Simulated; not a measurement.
## P2W: do energies and stresses tell the same story?

The calculation used an electronic-structure code, DFT PBEsol, scalar-relativistic, plane waves, PAW.

Settings: cutoff 420 eV, Γ-centred mesh 12×12×6 on the computed 6-atom cell, Gaussian smearing of 0.10 eV; no spin polarisation.

Relaxed cell: C2/m, a = 8.456 Å, b = 3.147 Å, c = 7.450 Å, α = 90.00°, β = 119.23°, γ = 90.00°, 6 atoms in the primitive cell. Whether it is the stable form of this composition wasn't checked.

Energies at zero smearing and pressures from the stress tensor, at volumes with shape and atoms relaxed:
```csv
V (Å³/atom),E − E(first) (meV/atom),P (GPa)
12.690,0.00,34.45
13.122,-78.03,23.68
13.555,-129.17,14.49
13.988,-157.38,6.66
14.420,-166.07,-0.01
14.853,-158.15,-5.65
15.285,-136.17,-10.43
15.862,-88.74,-15.65
```

Check P = −dE/dV between neighbouring volumes, and get the bulk modulus from the pressures alone.

With 1 eV/Å³ = 160.2 GPa:
```json
{"middle V (Å³/atom)": "12.906", "−ΔE/ΔV (GPa)": "28.897", "mean P (GPa)": "29.063"}
{"middle V (Å³/atom)": "13.339", "−ΔE/ΔV (GPa)": "18.940", "mean P (GPa)": "19.084"}
{"middle V (Å³/atom)": "13.771", "−ΔE/ΔV (GPa)": "10.449", "mean P (GPa)": "10.572"}
{"middle V (Å³/atom)": "14.204", "−ΔE/ΔV (GPa)": "3.217", "mean P (GPa)": "3.325"}
{"middle V (Å³/atom)": "14.636", "−ΔE/ΔV (GPa)": "-2.932", "mean P (GPa)": "-2.829"}
{"middle V (Å³/atom)": "15.069", "−ΔE/ΔV (GPa)": "-8.140", "mean P (GPa)": "-8.041"}
{"middle V (Å³/atom)": "15.574", "−ΔE/ΔV (GPa)": "-13.174", "mean P (GPa)": "-13.040"}
```

The two differ by 0.17 GPa at most. The mean of two end pressures misses the average over a step by about ΔV² P″/12, up to 0.14 GPa here; with that taken off 0.03 GPa remains. The stress is the derivative of the free energy, not of the energy at zero smearing, and with free energies 0.01 GPa remains. Around V = 14.420 Å³/atom, the two neighbours give B = −V ΔP/ΔV = 14.420 × 12.31 / 0.865 = 205.1 GPa, against B0 = 203.8 GPa from the Birch–Murnaghan fit of the energies.

Spin–orbit coupling is left out, which can shift energies with elements as heavy as these.

Wall time of the runs with 6 atoms in the input, where recorded: PBEsol fixed-volume relaxation (4 runs), 2.6 to 3.6 min each; PBEsol single point, 4 min; PBEsol cell relaxation, 5.1 min. They ran on one thread of Arm Neoverse V1. Launch command: `dft run input.yaml --threads 1 --pin off --max-ram 2560MiB --backend cpu --events-out ev --progress --plain --runs-dir out`. This isn't a like-for-like benchmark. The hosts were shared, and the program was a development build.
